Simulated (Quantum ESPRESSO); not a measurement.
**Te2Pd (Merenskyite) in Quantum ESPRESSO: convergence with number of bands**

The system is Te2Pd (Merenskyite).

```
Te Pd
1.0
     4.03650    0.00000    0.00000
    -2.01825    3.49571    0.00000
     0.00000    0.00000    5.12620
Te Pd
2 1
Direct
  0.66667 0.33333 0.75000
  0.33333 0.66667 0.25000
  0.00000 0.00000 0.00000
```

```yaml
Program: Quantum ESPRESSO 7.5
Task: single point
Functional: PBE
Potentials_or_basis: PseudoDojo 0.4.1 SR PBE standard
Cutoff: 1116 eV
Density_cutoff: 4463 eV
k_mesh: 8 × 8 × 5
Occupations: gaussian, width 0.1 eV
Spin: no spin polarisation
```

These are the settings of the first run; the series varies number of bands, with any setting tied to it.

Hardware: 1 thread of Intel(R) Xeon(R) Processor @ 2.70GHz, on a shared host.

| number of bands | energy less the tightest run, at zero smearing (meV/atom) | SCF cycles | CPU time (s) | peak memory (GiB) |
| --- | --- | --- | --- | --- |
| 30 | 0.00 | 12 | 140 | 0.19 |
| 31 | 0.00 | 12 | 130 | 0.2 |
| 32 | 0.00 | 12 | 160 | 0.2 |
| 34 | 0.00 | 12 | 150 | 0.21 |
| 38 | 0.00 | 11 | 180 | 0.22 |
| 46 | 0.00 | 12 | 220 | 0.26 |

Against the tightest run, the energy stays within 1 meV/atom from 30 on. The tightest run that finished is the yardstick and may itself not be fully converged.

 The run has no spin-orbit coupling, so splittings on Te are missing.
